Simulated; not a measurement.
## Property card for ZrSi

All numbers below come from an electronic-structure code, DFT PBE, scalar-relativistic, plane waves, PAW.

Plane waves to 420 eV, a k mesh through Γ of 12×12×12 on the computed 4-atom cell and Gaussian smearing (0.10 eV); no spin polarisation.

The structure is relaxed at this level of theory with its symmetry kept. Whether it is the stable form of this composition wasn't checked.

```yaml
crystal:
  lattice:
    - [1.88577, -4.98073, 0.00000]
    - [1.88577, 4.98073, 0.00000]
    - [0.00000, 0.00000, 3.77009]
  atoms:
    - { symbol: Zr, position: [0.35487, 0.64513, 0.25000] }
    - { symbol: Zr, position: [0.64513, 0.35487, 0.75000] }
    - { symbol: Si, position: [0.07859, 0.92141, 0.25000] }
    - { symbol: Si, position: [0.92141, 0.07859, 0.75000] }
```

- Space group: Cmcm (No. 63)
- Volume per atom: 17.71 Å³
- Formation energy from the elements' standard states (uncorrected): -0.947 eV/atom
- Kohn–Sham band gap: none (metal)
- Density of states at the Fermi level: 1.03 states/eV per cell
- Löwdin character within 0.5 eV of the Fermi level: Zr 4d 79 %, Si 3p 13 %, unprojected 6 %
- Bader charges (e): Zr (2 in the cell) 1.21, Si (2 in the cell) -1.21

Cost: 1 run of about 2.3 core-minutes, on Intel Xeon Platinum 8259CL (Skylake/Cascade Lake) (shared hosts).